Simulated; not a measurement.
# How far is PAW off for Al?

```
Al
1.0
     0.00000    2.02398    2.02398
     2.02398    0.00000    2.02398
     2.02398    2.02398    0.00000
Al
1
Direct
  0.00000 0.00000 0.00000
```

The cell comes from COD entry 4313206, which wasn't checked; take it as a given geometry.

Methods: DFT, r2SCAN, PAW with the program's default frozen-core files, scalar-relativistic; DFT, r2SCAN, all-electron LAPW, scalar-relativistic.

For PAW: a Γ-centred 17×17×17 k mesh, Fermi–Dirac smearing of 0.03 eV, cutoff 500 eV, no spin polarisation; the PAW files were made with PBE, and the program remakes their frozen cores for this functional. LAPW targets a basis error of 0.5 meV/atom. The runs share mesh, smearing and spin set-up. Plane-wave (PAW) pressures include the program's estimate of the Pulay term.

Stress and pressure are positive in compression.

Levels count from the Fermi level.

PAW results:

| quantity | PAW |
| --- | --- |
| pressure (GPa) | -3.46 |
| highest filled level at X (eV) | -1.666 |
| lowest empty level at X (eV) | 5.442 |
| highest filled level at Γ (eV) | -11.823 |
| lowest empty level at Γ (eV) | 13.235 |

Q: What does full-potential LAPW give for the same quantities?

A: 
| quantity | LAPW |
| --- | --- |
| pressure (GPa) | -3.34 |
| highest filled level at X (eV) | -1.666 |
| lowest empty level at X (eV) | 5.477 |
| highest filled level at Γ (eV) | -11.840 |
| lowest empty level at Γ (eV) | 13.336 |

Of two timed runs behind this, the shorter needed 2.5 s of wall time and the longer 4 s, on one thread (processor not recorded). The program was a development build.
